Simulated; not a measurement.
TaInS2: what symmetry allows forces and stress to be

```xyz
4
Lattice="3.2377 0.0000 0.0000 -1.6189 2.8040 0.0000 0.0000 0.0000 8.8875" Properties=species:S:1:pos:R:3 pbc="T T T"
Ta    0.0000    0.0000    4.4438
In    1.6189    0.9347    0.0000
S     1.6189    0.9347    6.3629
S     1.6189    0.9347    2.5247
```

Computed with DFT PBEsol, scalar-relativistic, plane waves, PAW.

Settings: cutoff 420 eV, Γ-centred mesh 15×15×6 on the computed 4-atom cell, Gaussian smearing of 0.10 eV; no spin polarisation.

This distorted cell has space group P-6m2, with 12 operations.

Task: Without a calculation: in which directions can each atom feel a force?

Result: A force must be left unchanged by every operation that keeps its atom in place, so it lies in the space that those operations leave fixed. Atoms that the group maps onto each other feel forces of one size.
```
atom site symmetry operations at the site equivalent to atom allowed force (Cartesian)
 Ta1           -6m2                      12                   1                       none
 In2           -6m2                      12                   2                       none
  S3            3m.                       6                   3   along (0.00, 0.00, 1.00)
  S4            3m.                       6                   3   along (0.00, 0.00, 1.00)
```

That leaves 1 independent force component of 12. A relaxation in this cell that keeps the symmetry moves the atoms in these directions alone.

Task: And the stress tensor?

Result: It must be invariant under the point group, which leaves 2 independent components: yz, xz, xy vanish; xx = yy.

Task: Do the computed values obey this?

Result: Yes. Forces (eV/Å):
```
Ta1  0.000  0.000  0.000
In2  0.000  0.000  0.000
S3   0.000  0.000 -4.155
S4   0.000  0.000  4.155
```

Stress (GPa, compression positive, xx yy zz yz xz xy): -6.19 -6.19 -20.77 0.00 0.00 0.00. The program imposes the same operations on density, forces and stress, so this confirms the analysis and is no independent test of the calculation.

Spin–orbit coupling is left out, which can shift energies with elements as heavy as these.

Cost: the PBEsol single point behind this (4 atoms in its input) took 18 s of wall time on one thread (processor not recorded). The program was a development build.
